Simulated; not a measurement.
Cs: strain and displacement

```yaml
crystal:
  lattice:
    - [3.01901, -4.33813, 0.00000]
    - [3.01901, 4.33813, 0.00000]
    - [-2.57494, 0.00000, 4.41389]
  atoms:
    - { symbol: Cs, position: [0.00000, 0.00000, 0.50000] }
```

Structure from Materials Project entry mp-1096915 (possibly hypothetical), not relaxed further.

No spin–orbit coupling, which matters for the heavy atoms here.

Theory: DFT, r2SCAN, all-electron LAPW, scalar-relativistic.

The runs use a Γ-centred 9×9×9 k mesh, Fermi–Dirac smearing of 0.08 eV, basis error target 1 meV/atom, no spin polarisation.

The unchanged cell is at 0.14 GPa, so energy changes include a term −P ΔV where the volume moves.

In a metal, stresses and small energies carry noise from the k mesh.

x, y and z are the Cartesian axes of the cell as listed; fractional coordinates follow a strain, and an engineering shear is twice the off-diagonal strain component.

(1) With this change (z strained by +1.5 % at fixed volume), what becomes of the energy and stress?

(2) With this change (x and y strained by +1.5 %, z held), what becomes of the energy and stress?

Answers

(1) Energy change under 1 meV/atom; stress change (xx, yy, zz, yz, xz, xy) 0.01, 0.03, -0.04, 0.00, 0.01, 0.00 GPa, compression positive.

(2) Energy change -2 meV/atom; stress change (xx, yy, zz, yz, xz, xy) -0.07, -0.09, -0.04, 0.00, 0.00, 0.00 GPa, compression positive.

Time and hardware: 3 timed runs behind this took 9.1 to 15 s of wall time each, on one thread of Arm Neoverse V2 (where recorded). Some hosts were shared, and the program was a development build.
